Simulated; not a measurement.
## TeRh: 20 steps of 1.5 fs from 300 K

Computed with DFT, PBE, all-electron LAPW, scalar-relativistic.

Command: `dft run input.yaml --threads 2 --pin off --max-ram 6144MiB --backend cpu --events-out ev --progress --plain --runs-dir out` The run took 9.9 min on 2 threads of Intel(R) Xeon(R) 6975P-C (Granite Rapids), with other jobs on the host, peak memory 1 GiB.

```yaml
crystal:
  lattice:
    - [3.99, 0.0, 0.0]
    - [-1.995, 3.4554413611, 0.0]
    - [0.0, 0.0, 5.66]
  atoms:
    - { symbol: Te, position: [0.3333333333, 0.6666666667, 0.25] }
    - { symbol: Te, position: [0.6666666667, 0.3333333333, 0.75] }
    - { symbol: Rh, position: [0.0, 0.0, 0.0] }
    - { symbol: Rh, position: [0.0, 0.0, 0.5] }
kpoints:
  mp_grid: { grid: [6, 6, 4] }
scf:
  occupations: { method: fermi_dirac, width: 0.08 }
hamiltonian:
  xc: pbe
  pseudopotentials: { kind: all_electron, lapw: { basis_error: 0.001 } }
output:
  forces: true
  stress: true
md:
  timestep: 1.5
  n_steps: 20
  ensemble: nve
  temperature: 300
  initial_velocities: maxwell_boltzmann
  seed: 180512
```

Spin–orbit coupling is left out, though it moves levels of the heavy atoms by tenths of an eV or more.

The geometry is COD entry 9008916, unchecked; take it as a test cell.

Each frame lists Cartesian positions (Å) and forces (eV/Å). Free energies count from the first step, -630144.4556 eV.

Step 0 (t = 0.0 fs): E = 0.0 meV, T = 300 K, conserved energy 0.0 meV

```
Te    0.0000    2.3036    1.4150     0.000   0.000   0.000
Te    1.9950    1.1518    4.2450     0.000   0.000   0.000
Rh    0.0000    0.0000    0.0000     0.000   0.000   0.000
Rh    0.0000    0.0000    2.8300     0.000   0.000   0.000
```

Step 1 (t = 1.5 fs): E = +0.2 meV, T = 300 K, conserved energy 0.0 meV

```
Te   -0.0013    2.3071    1.4139     0.015  -0.034   0.009
Te    1.9942    1.1485    4.2437     0.010   0.032   0.011
Rh    0.0000   -0.0009    0.0006    -0.009   0.004   0.001
Rh    0.0026    0.0007    2.8323    -0.017  -0.001  -0.021
```

Step 2 (t = 3.0 fs): E = +0.7 meV, T = 298 K, conserved energy 0.0 meV

```
Te   -0.0026    2.3107    1.4128     0.030  -0.068   0.018
Te    1.9935    1.1452    4.2424     0.021   0.064   0.023
Rh    0.0000   -0.0019    0.0012    -0.017   0.008   0.002
Rh    0.0052    0.0014    2.8346    -0.034  -0.003  -0.042
```

Step 3 (t = 4.5 fs): E = +1.7 meV, T = 296 K, conserved energy 0.0 meV

```
Te   -0.0039    2.3142    1.4118     0.045  -0.102   0.026
Te    1.9927    1.1419    4.2412     0.032   0.095   0.035
Rh    0.0000   -0.0028    0.0018    -0.026   0.012   0.003
Rh    0.0077    0.0021    2.8369    -0.051  -0.006  -0.064
```

Step 4 (t = 6.0 fs): E = +3.0 meV, T = 292 K, conserved energy 0.0 meV

```
Te   -0.0052    2.3176    1.4107     0.060  -0.135   0.035
Te    1.9920    1.1386    4.2399     0.043   0.127   0.047
Rh    0.0000   -0.0038    0.0025    -0.035   0.016   0.003
Rh    0.0103    0.0028    2.8392    -0.068  -0.009  -0.085
```

Step 5 (t = 7.5 fs): E = +4.6 meV, T = 288 K, conserved energy 0.0 meV

```
Te   -0.0065    2.3211    1.4096     0.075  -0.168   0.043
Te    1.9912    1.1354    4.2386     0.055   0.159   0.060
Rh    0.0000   -0.0047    0.0031    -0.044   0.021   0.003
Rh    0.0128    0.0035    2.8415    -0.086  -0.012  -0.106
```

Step 6 (t = 9.0 fs): E = +6.6 meV, T = 283 K, conserved energy 0.0 meV

```
Te   -0.0078    2.3245    1.4086     0.090  -0.200   0.052
Te    1.9905    1.1321    4.2374     0.067   0.190   0.072
Rh    0.0000   -0.0057    0.0037    -0.053   0.026   0.003
Rh    0.0153    0.0042    2.8438    -0.104  -0.016  -0.128
```

Step 7 (t = 10.5 fs): E = +9.0 meV, T = 277 K, conserved energy 0.0 meV

```
Te   -0.0091    2.3279    1.4075     0.104  -0.233   0.060
Te    1.9897    1.1289    4.2361     0.079   0.222   0.085
Rh   -0.0001   -0.0066    0.0043    -0.062   0.031   0.003
Rh    0.0178    0.0048    2.8460    -0.122  -0.020  -0.149
```

Step 8 (t = 12.0 fs): E = +11.7 meV, T = 270 K, conserved energy 0.0 meV

```
Te   -0.0103    2.3313    1.4065     0.119  -0.264   0.068
Te    1.9890    1.1258    4.2349     0.092   0.253   0.099
Rh   -0.0001   -0.0075    0.0049    -0.071   0.036   0.003
Rh    0.0203    0.0055    2.8482    -0.140  -0.024  -0.170
```

Step 9 (t = 13.5 fs): E = +14.7 meV, T = 262 K, conserved energy 0.0 meV

```
Te   -0.0115    2.3346    1.4054     0.133  -0.295   0.076
Te    1.9883    1.1226    4.2337     0.105   0.284   0.112
Rh   -0.0002   -0.0084    0.0055    -0.079   0.041   0.003
Rh    0.0228    0.0062    2.8503    -0.159  -0.029  -0.191
```

Step 10 (t = 15.0 fs): E = +17.9 meV, T = 254 K, conserved energy 0.0 meV

```
Te   -0.0127    2.3379    1.4044     0.147  -0.326   0.084
Te    1.9877    1.1196    4.2325     0.119   0.314   0.125
Rh   -0.0003   -0.0093    0.0061    -0.088   0.046   0.002
Rh    0.0252    0.0069    2.8524    -0.178  -0.034  -0.211
```

Step 11 (t = 16.5 fs): E = +21.5 meV, T = 245 K, conserved energy 0.0 meV

```
Te   -0.0139    2.3411    1.4034     0.160  -0.356   0.092
Te    1.9870    1.1166    4.2313     0.132   0.344   0.139
Rh   -0.0004   -0.0102    0.0068    -0.096   0.051   0.001
Rh    0.0275    0.0075    2.8545    -0.196  -0.040  -0.232
```

Step 12 (t = 18.0 fs): E = +25.3 meV, T = 235 K, conserved energy 0.0 meV

```
Te   -0.0151    2.3442    1.4024     0.174  -0.386   0.099
Te    1.9864    1.1136    4.2302     0.146   0.374   0.153
Rh   -0.0005   -0.0111    0.0074    -0.105   0.057   0.000
Rh    0.0299    0.0082    2.8565    -0.215  -0.045  -0.252
```

Step 13 (t = 19.5 fs): E = +29.3 meV, T = 224 K, conserved energy 0.0 meV

```
Te   -0.0162    2.3473    1.4015     0.187  -0.414   0.107
Te    1.9858    1.1107    4.2291     0.160   0.403   0.166
Rh   -0.0006   -0.0120    0.0080    -0.113   0.062  -0.001
Rh    0.0322    0.0088    2.8585    -0.234  -0.051  -0.272
```

Step 14 (t = 21.0 fs): E = +33.6 meV, T = 214 K, conserved energy 0.0 meV

```
Te   -0.0173    2.3503    1.4005     0.199  -0.442   0.114
Te    1.9852    1.1079    4.2280     0.174   0.432   0.180
Rh   -0.0008   -0.0129    0.0086    -0.121   0.068  -0.003
Rh    0.0344    0.0095    2.8604    -0.252  -0.058  -0.291
```

Step 15 (t = 22.5 fs): E = +38.1 meV, T = 202 K, conserved energy 0.0 meV

```
Te   -0.0183    2.3532    1.3996     0.211  -0.470   0.121
Te    1.9846    1.1051    4.2269     0.188   0.460   0.194
Rh   -0.0010   -0.0137    0.0092    -0.128   0.074  -0.005
Rh    0.0366    0.0101    2.8623    -0.271  -0.064  -0.310
```

Step 16 (t = 24.0 fs): E = +42.6 meV, T = 190 K, conserved energy 0.0 meV

```
Te   -0.0193    2.3561    1.3987     0.223  -0.496   0.129
Te    1.9841    1.1025    4.2259     0.201   0.487   0.207
Rh   -0.0012   -0.0145    0.0098    -0.136   0.079  -0.007
Rh    0.0387    0.0107    2.8641    -0.289  -0.070  -0.329
```

Step 17 (t = 25.5 fs): E = +47.2 meV, T = 179 K, conserved energy 0.0 meV

```
Te   -0.0203    2.3589    1.3978     0.234  -0.522   0.136
Te    1.9836    1.0999    4.2249     0.215   0.514   0.221
Rh   -0.0015   -0.0154    0.0105    -0.142   0.085  -0.009
Rh    0.0408    0.0113    2.8658    -0.307  -0.077  -0.347
```

Step 18 (t = 27.0 fs): E = +51.9 meV, T = 166 K, conserved energy 0.0 meV

```
Te   -0.0213    2.3616    1.3969     0.245  -0.547   0.142
Te    1.9832    1.0974    4.2240     0.228   0.540   0.234
Rh   -0.0017   -0.0162    0.0111    -0.149   0.090  -0.012
Rh    0.0428    0.0119    2.8674    -0.324  -0.084  -0.364
```

Step 19 (t = 28.5 fs): E = +56.7 meV, T = 154 K, conserved energy 0.0 meV

```
Te   -0.0222    2.3641    1.3961     0.256  -0.571   0.149
Te    1.9827    1.0949    4.2230     0.241   0.565   0.247
Rh   -0.0020   -0.0169    0.0117    -0.155   0.096  -0.015
Rh    0.0447    0.0124    2.8690    -0.341  -0.090  -0.381
```

Step 20 (t = 30.0 fs): E = +61.5 meV, T = 142 K, conserved energy 0.0 meV

```
Te   -0.0230    2.3666    1.3953     0.265  -0.594   0.155
Te    1.9824    1.0926    4.2222     0.253   0.589   0.259
Rh   -0.0024   -0.0177    0.0123    -0.161   0.101  -0.018
Rh    0.0466    0.0130    2.8705    -0.358  -0.097  -0.397
```

Problem. What is the mean temperature over the last 11 frames?

Solution. 200 K; so short a run of so small a cell isn't equilibrated.
